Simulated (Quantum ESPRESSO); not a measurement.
# AgAu: equation of state with LDA

AgAu:

```
Au Ag
1.0
     2.93517    0.00000    0.00000
    -1.46758    2.54193    0.00000
     0.00000    0.00000    4.69691
Au Ag
1 1
Direct
  0.66667 0.33333 0.00000
  0.00000 0.00000 0.50000
```

The cell comes from a database or a generator and needn't be the stable form of this composition.

```yaml
Program: Quantum ESPRESSO 7.5
Task: equation of state
Functional: LDA
Potentials_or_basis: GBRV 1.5 LDA
Cutoff: 762 eV
Density_cutoff: 6095 eV
k_mesh: 10 × 10 × 6
Occupations: fermi-dirac, width 0.05 eV
Spin: no spin polarisation
```

| Property | Result |
| --- | --- |
| Equilibrium volume | 16.32 Å³/atom (rough: see the caveat) |
| Bulk modulus at fixed shape and positions | 161 GPa (rough) |

Energy against volume, from the lowest point:
```csv
volume (Å³/atom),energy (meV/atom)
16.470,0.00
16.821,6.48
17.171,19.17
17.522,37.23
17.872,59.96
18.223,86.74
18.573,116.94
```

All runs of the series together: 2.3 min on 2 threads of Arm Neoverse V2 (shared host).

Caveat: the minimum lies near or beyond the end of the volumes run; the cell was scaled at fixed shape and fractional positions, which overstates the stiffness of a crystal with free parameters, most of all of layers and chains. The run has no spin-orbit coupling, so splittings on Au are missing.
